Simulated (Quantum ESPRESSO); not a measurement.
The system is Ti3InC.

```xyz
5
Lattice="4.0621 0.1230 0.1205 0.1230 4.1307 -0.1483 0.1205 -0.1483 4.1194" Properties=species:S:1:pos:R:3 pbc="T T T"
Ti    2.2939    1.9792    3.8585
Ti    1.9559    0.0221    2.2817
Ti    4.0420    2.1318    2.1453
In    0.0538    0.0448    0.0411
C     2.2956    1.9550    2.0509
```

The cell comes from a database or a generator and needn't be the stable form of this composition.

Base run:

| Item | Value |
| --- | --- |
| Program | Quantum ESPRESSO 7.5 |
| Functional | PBE |
| Potentials or basis | SSSP 1.3 efficiency PBE |
| Cutoff | 748 eV |
| Density cutoff | 5987 eV |
| k mesh | 7 × 7 × 7 |
| Occupations | fermi-dirac, width 0.05 eV |
| Spin | no spin polarisation |

Its results: band gap on the k mesh none (metal or under the smearing width); pressure 33.2 GPa; largest force 8.247 eV/Å.

Problem. The run is repeated on the same cell with these changes: functional from PBE to B86bPBE; occupations from fermi-dirac, width 0.05 eV to fermi-dirac, width 0.136 eV. What comes out?

Solution. Band gap on the k mesh none (metal or under the smearing width); pressure 34.4 GPa; largest force 8.192 eV/Å.

Caveats: so large a pressure means that the cell lies far from this level's equilibrium, or that cutoff or potentials fall short; forces of over 1 eV/Å show positions far from the minimum, so gaps and moduli don't describe the material at rest (some runs); the potentials were made for another functional, which shifts forces and pressure (some runs).

Wall time of the runs with 5 atoms in the input: B86bPBE single point, 6.4 min; PBE single point, 6.9 min. They ran on one thread of Intel Xeon Platinum 8488C (Sapphire Rapids). Launch command: `OMP_NUM_THREADS=1 pw.x -in pw.in > pw.out`. This isn't a like-for-like benchmark. The hosts were shared, so the times are rough.
